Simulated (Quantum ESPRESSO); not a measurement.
The system is NiPt.

```
CELL_PARAMETERS angstrom
2.70994 0.00000 0.00000
0.00000 2.70994 0.00000
0.00000 0.00000 3.57832
ATOMIC_POSITIONS crystal
Pt 0.00000 0.00000 0.00000
Ni 0.50000 0.50000 0.50000
```

The cell comes from a database or a generator and needn't be the stable form of this composition.

Base run:

| Quantity | Value |
| --- | --- |
| Program | Quantum ESPRESSO 7.5 |
| Functional | PBEsol |
| Potentials or basis | GBRV 1.5 PBEsol |
| Cutoff | 612 eV |
| Density cutoff | 4898 eV |
| k mesh | 8 × 8 × 7 |
| Occupations | fermi-dirac, width 0.05 eV |
| Spin | collinear spin, ferromagnetic start |
| Starting moments | [0.0, 1.0] μB |
| Hubbard terms | Ni d U = 8 eV, Pt d U = 8 eV |

Its results: band gap on the k mesh none (metal or under the smearing width); pressure 21.2 GPa; net moment 1.74 μB per cell; site moments Pt +0.18; Ni +1.63 μB.

Problem. After a change of settings the same cell gave: band gap on the k mesh none (metal or under the smearing width); pressure -2.7 GPa; net moment 1.22 μB per cell; site moments Pt +0.38; Ni +0.91 μB. Which change was it?
A. hubbard terms from Ni d U = 8 eV, Pt d U = 8 eV to Ni d U = 6 eV, Pt d U = 6 eV
B. hubbard terms from Ni d U = 8 eV, Pt d U = 8 eV to none
C. hubbard terms from Ni d U = 8 eV, Pt d U = 8 eV to Ni d U = 2 eV, Pt d U = 2 eV

Solution. C.

Caveats: the U is typed as a test and isn't derived for this compound.

Wall times with 2 atoms in the input: PBEsol+U single point (7 runs), 33 to 38 s each; PBEsol single point, 38 s. They ran on 2 MPI ranks of AMD EPYC 7R43 (Zen 3). Launch command: `OMP_NUM_THREADS=1 mpirun -n 2 pw.x -nk 2 -in pw.in > pw.out`. Each time covers all that its run computed. The hosts were shared with other jobs.
